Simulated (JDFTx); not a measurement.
Crystal: SnSb.

```
Sb Sn
1.0
     0.00000    3.06500    3.06500
     3.06500    0.00000    3.06500
     3.06500    3.06500    0.00000
Sb Sn
1 1
Direct
  0.50000 0.50000 0.50000
  0.00000 0.00000 0.00000
```

Measurements of this composition are mostly on another form, of space group No. 166.

| Item | Value |
| --- | --- |
| Program | JDFTx 1.7.0 (patched build) |
| Task | single point |
| Functional | PBE |
| Potentials or basis | PseudoDojo-SR-PBE-0.5-standard |
| Cutoff | 1088 eV |
| Density cutoff | 4354 eV |
| k mesh | 8 × 8 × 8 |
| Occupations | fermi-dirac, width 0.05 eV |
| Spin | no spin polarisation |

On this cell: pressure 1.6 GPa; largest force zero by symmetry; band gap on the k mesh none (metal or under the smearing width).

The same run follows on a disturbed copy (atoms moved at random, drawn with an rms of 0.05 Å):

```
CELL_PARAMETERS angstrom
0.00000 3.06500 3.06500
3.06500 0.00000 3.06500
3.06500 3.06500 0.00000
ATOMIC_POSITIONS crystal
Sb 0.49984 0.50288 0.50096
Sn 0.99172 0.00698 0.00747
```

Q: What changes?

A: The energy (extrapolated to zero smearing) moves by +0.7 meV/atom; pressure 1.6 GPa; largest force 0.073 eV/Å; band gap on the k mesh none (metal or under the smearing width).

Forces on the atoms (eV/Å):
```
Sb   0.068 -0.011 -0.026
Sn  -0.068  0.010  0.025
```

Stress tensor (GPa, compression positive):
```
1.66 0.00 0.00
0.00 1.57 0.00
0.00 0.00 1.58
```

Caveats: the empty levels aren't tightly converged; forces may be off by hundredths of an eV/Å (some runs).

Of two timed runs behind this (PBE single point; inputs of 2 atoms), the shorter needed 2.8 min of wall time and the longer 25 min, on one thread of Arm Neoverse V2. Launch command: `jdftx -c 1 -i SnSb.in -o SnSb.out`. The hosts were shared with other jobs, which can slow a run.
